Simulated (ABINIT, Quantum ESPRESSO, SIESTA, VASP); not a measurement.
## SiRu: programs and potentials compared

```
Ru Si
1.0
     4.70860    0.00000    0.00000
     0.00000    4.70860    0.00000
     0.00000    0.00000    4.70860
Ru Si
4 4
Direct
  0.12941 0.12941 0.12941
  0.37059 0.87059 0.62941
  0.62941 0.37059 0.87059
  0.87059 0.62941 0.37059
  0.83758 0.83758 0.83758
  0.66242 0.16242 0.33758
  0.33758 0.66242 0.16242
  0.16242 0.33758 0.66242
```

The cell comes from a database or a generator and needn't be the stable form of this composition.

Alike in all runs: task single point; functional PBE; k mesh 6 × 6 × 6; occupations fermi-dirac, width 0.05 eV; no spin polarisation; no spin-orbit coupling. Pressure is positive in compression and, in plane waves, holds the error of the finite cutoff.

```json
{"program and potentials": "Quantum ESPRESSO, SSSP 1.3 efficiency PBE", "plane-wave cutoff (eV)": "816", "notes": "10 valence electrons an atom on average", "band gap (eV)": "0.27", "pressure (GPa)": "4.02", "largest force (eV/Å)": "0.094"}
{"program and potentials": "SIESTA, files PseudoDojo sr-pbe-0.4.1-standard, DZP (energy shift 0.003 Ry; two zetas on semicore shells)", "plane-wave cutoff (eV)": "-", "notes": "atomic basis; 10 valence electrons an atom on average", "band gap (eV)": "0.26", "pressure (GPa)": "7.41", "largest force (eV/Å)": "0.280"}
{"program and potentials": "ABINIT, JTH PAW PBE v2.0", "plane-wave cutoff (eV)": "408", "notes": "10 valence electrons an atom on average", "band gap (eV)": "0.26", "pressure (GPa)": "4.36", "largest force (eV/Å)": "0.114"}
{"program and potentials": "VASP, PBE PAW files Ru_pv, Si, 520 eV", "plane-wave cutoff (eV)": "520", "notes": "9 valence electrons an atom on average", "band gap (eV)": "0.27", "pressure (GPa)": "4.33", "largest force (eV/Å)": "0.111"}
```

Force on atom 1 (Ru), eV/Å:

| program and potentials | x | y | z |
| --- | --- | --- | --- |
| Quantum ESPRESSO, SSSP 1.3 efficiency PBE | 0.054 | 0.054 | 0.054 |
| SIESTA, files PseudoDojo sr-pbe-0.4.1-standard, DZP (energy shift 0.003 Ry; two zetas on semicore shells) | 0.162 | 0.162 | 0.162 |
| ABINIT, JTH PAW PBE v2.0 | 0.066 | 0.066 | 0.066 |
| VASP, PBE PAW files Ru_pv, Si, 520 eV | 0.064 | 0.064 | 0.064 |

The band gap spans 0.26 (ABINIT, JTH PAW PBE v2.0) to 0.27 eV (VASP, PBE PAW files Ru_pv, Si, 520 eV). The pressure spans 4.02 (Quantum ESPRESSO, SSSP 1.3 efficiency PBE) to 7.41 GPa (SIESTA, files PseudoDojo sr-pbe-0.4.1-standard, DZP (energy shift 0.003 Ry; two zetas on semicore shells)). The pressure on the cell as given of SIESTA, files PseudoDojo sr-pbe-0.4.1-standard, DZP (energy shift 0.003 Ry; two zetas on semicore shells) lies far from the others; the cause wasn't traced. The gap is indirect and read on the mesh alone, so bands may meet between its points. Rows in atomic bases carry the error of their basis and grid, which can be large.

The functional is the same throughout but for its coding, so the spread measures potentials, basis and numerics; runs on potential files found faulty are left out.

Wall-clock times with 8 atoms in the input: PBE single point in Quantum ESPRESSO, 94 s on one thread. Time covers all that its run computed. The hosts were shared with other jobs, which can slow a run. The version of Quantum ESPRESSO was 7.5.
